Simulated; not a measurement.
IrRh₃: pressure and energy above lowest point against volume scale

All results are calculated. Free energy against uniform scaling of the volume at fixed shape and fractions; periodic cell, basis, potentials, k mesh and filling as listed.

The cell before it is scaled or strained (space group Pm-3m, No. 221):
```
CELL_PARAMETERS angstrom
3.82970 0.00000 0.00000
0.00000 3.82970 0.00000
0.00000 0.00000 3.82970
ATOMIC_POSITIONS crystal
Ir 0.00000 0.00000 0.00000
Rh 0.00000 0.50000 0.50000
Rh 0.50000 0.00000 0.50000
Rh 0.50000 0.50000 0.00000
```

Settings of every row: functional PBE; dispersion none; potentials PAW; wave cutoff 420 eV; density cutoff 1680 eV; k mesh 6x6x6; k shift 0x0x0; occupations fermi dirac; smearing width 0.1 eV; spin none.

Limits: coarse k mesh, up to 40 meV an atom off; no spin-orbit coupling, which can matter with elements this heavy; the cell comes from a prototype or a list of computed structures and needn't be the stable phase.

```
row  volume scale  V (Å³/atom)  pressure (GPa)  energy above lowest point (meV/atom)
  1        0.9406       13.208           22.89                                  61.9
  2        0.9703       13.625               ?                                     ?
  3             1       14.042            2.15                                     0
  4        1.0297       14.459           -5.71                                     5
  5        1.0594       14.876          -12.25                                  28.6
```

Question: what pressure and energy above lowest point should row 2 give?

Worked fit of pressure. Take u = (V_r/V)^(2/3) − 1 with V_r = 14.25 Å³ an atom, which is twice the finite (Eulerian) strain; such expansions in the strain, on which the Birch-Murnaghan equation of state is built, carry the rest volume and the bulk modulus. The shown rows have u = 0.05193, 0.00985, -0.00966, -0.02825. Least squares give pressure = −1.957 + 404.36 × u + 1426.2 × u² GPa; a straight line predicts inner rows, each left out in turn, worse (root mean square 1.4 against 0.041 GPa). The rows lie off it by 0.00, -0.01, 0.02, -0.01. The pressure vanishes at u = 0.0048, or V = 14.15 Å³ an atom, and there the bulk modulus at fixed shape and fractions is B = −V dP/dV = (2/3)(1 + u) dP/du = 280 GPa. The withheld row has u = 0.03035, so the fit gives −1.957 + 404.36 × (0.03035) + 1426.2 × (0.03035)² = 11.63 GPa.

The calculation gave 11.58 GPa. The fit lies 0.05 GPa (0.14 % of the column's range) above it; its largest miss of a shown row is 0.02 GPa.

Worked fit of energy above lowest point. Take u = (V_r/V)^(2/3) − 1 with V_r = 14.25 Å³ an atom, which is twice the finite (Eulerian) strain; such expansions in the strain, on which the Birch-Murnaghan equation of state is built, carry the rest volume and the bulk modulus. The shown rows have u = 0.05193, 0.00985, -0.00966, -0.02825. Least squares give energy above lowest point = −0.14 − 240.3 × u + 27624 × u² meV/atom; a straight line predicts inner rows, each left out in turn, worse (root mean square 27 against 0.49 meV/atom). The rows lie off it by 0.0, -0.2, 0.2, -0.1. Its lowest point lies at u = 0.0043, or V = 14.16 Å³ an atom, and the curvature there gives the bulk modulus at fixed shape and fractions, B = (4/9)(1 + u)² E″(u)/V = 280 GPa. The withheld row has u = 0.03035, so the fit gives −0.14 − 240.3 × (0.03035) + 27624 × (0.03035)² = 18.0 meV/atom.

The calculation gave 17.5 meV/atom. The fit lies 0.5 meV/atom (2.9 % of the value, 0.81 % of the column's range) above it; its largest miss of a shown row is 0.2 meV/atom.

Run times: 5 timed runs behind this (inputs of 4 atoms) took 0.91 to 0.99 s of wall time each (median 0.92 s), on one thread (processor not recorded). The program was a development build.
